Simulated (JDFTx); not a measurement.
TiS under changes of volume

One of the cells (14.870 Å³/atom); the others are scaled copies at fixed shape and fractional positions:

```
CELL_PARAMETERS angstrom
3.26717 0.00000 0.00000
-1.63359 2.82945 0.00000
0.00000 0.00000 3.21706
ATOMIC_POSITIONS crystal
Ti 0.66667 0.33333 0.00000
S 0.00000 0.00000 0.50000
```

The cell comes from a database or a generator and needn't be the stable form of this composition.

- Program: JDFTx 1.7.0 (patched build)
- Functional: PBEsol
- Potentials or basis: PseudoDojo-SR-PBEsol-0.4.1-standard with smoothed tails
- Cutoff: 1143 eV
- Density cutoff: 9143 eV
- k mesh: 9 × 9 × 8
- Occupations: fermi-dirac, width 0.05 eV
- Spin: no spin polarisation

| volume (Å³/atom) | energy over the lowest point (meV/atom) | pressure (GPa) |
| --- | --- | --- |
| 13.978 | 4.13 | 4.0 |
| 14.275 | 0.00 | 0.5 |
| 14.572 | ? | ? |
| 14.870 | 9.82 | -5.5 |
| 15.167 | 22.51 | -8.1 |
| 15.465 | 39.67 | -10.4 |
| 15.762 | 60.81 | -12.4 |

Task: What does the run at 14.572 Å³/atom give?

Result: Energy over the lowest point 2.11 meV/atom; pressure -2.7 GPa.

Worked out: A Birch-Murnaghan fit of order 3 (a polynomial in V^(-2/3)) to the other rows has its minimum at 14.32 Å³/atom with B0 = V·E''(V) = 159 GPa and B' = 4.4 at fixed shape and positions, which overstates the stiffness. It gives 2.11 meV/atom at 14.572 Å³/atom, against the run's 2.11, and -dE/dV = -2.7 GPa, against -2.7.

Energies are extrapolated to zero smearing.

Time and hardware: 7 timed runs behind this (PBEsol equation of state; inputs of 2 atoms) took 1.8 to 2.3 min of wall time each (median 2.1 min), on one thread of Arm Neoverse V1. Launch command: `jdftx -c 1 -i TiS.in -o TiS.out`. The hosts were shared, so the times are rough.
